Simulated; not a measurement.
Bulk crystal (SnS2) after relaxation:

```
Sn S
1.0
     3.66851    0.00000    0.00000
    -1.83425    3.17702    0.00000
     0.00000    0.00000   11.65268
Sn S
2 4
Direct
  0.33333 0.66667 0.62508
  0.66667 0.33333 0.12508
  0.66667 0.33333 0.75188
  0.33333 0.66667 0.25188
  0.00000 0.00000 0.99804
  0.00000 0.00000 0.49804
```

Miller indices refer to the conventional cell of P6_3mc (No. 186), a = 3.669 Å, b = 3.669 Å, c = 11.653 Å, α = 90.00°, β = 90.00°, γ = 120.00°. The bulk's gap is 1.07 eV.

Consider the (001) slab of 9 planes, 14.6 Å thick with 15 Å of vacuum as cut; outer planes S (top) and S (bottom), all atoms relaxed.

Computed with an electronic-structure code, DFT PBE+D3(BJ), scalar-relativistic, plane waves, PAW. Cutoff 420 eV; k points 9×9×1 on the computed 9-atom cell (Γ-centred); Gaussian smearing, width 0.05 eV; no spin polarisation. The cell repeats along c with a dipole correction in the vacuum.

**Question.** Predict the surface energy (mean of both faces).

**Answer.** 0.17 J/m².

**Question.** Give the gap of the slab on the mesh.

**Answer.** 1.39 eV.

**Question.** The top two planes lie 1.478 Å apart in the bulk. How does relaxation change this?

**Answer.** The spacing becomes 1.481 Å (+0.2 %).

An odd mesh misses points on the zone edge, so a gap read on it can be too wide.

The reference crystal is a form of SnS2, which isn't its usual structure.

Wall times, where recorded: PBE+D3(BJ) single point (9 atoms), 12 s on one thread of Intel Xeon 6975P-C (Granite Rapids); PBE+D3(BJ) relaxation (9 atoms), 29 s on one thread of Intel Xeon 6975P-C (Granite Rapids); PBE+D3(BJ) cell relaxation (6 atoms), 38 s on 4 threads of Arm Neoverse V2. Each time covers all that its run computed. The hosts were shared with other jobs. The program was a development build.
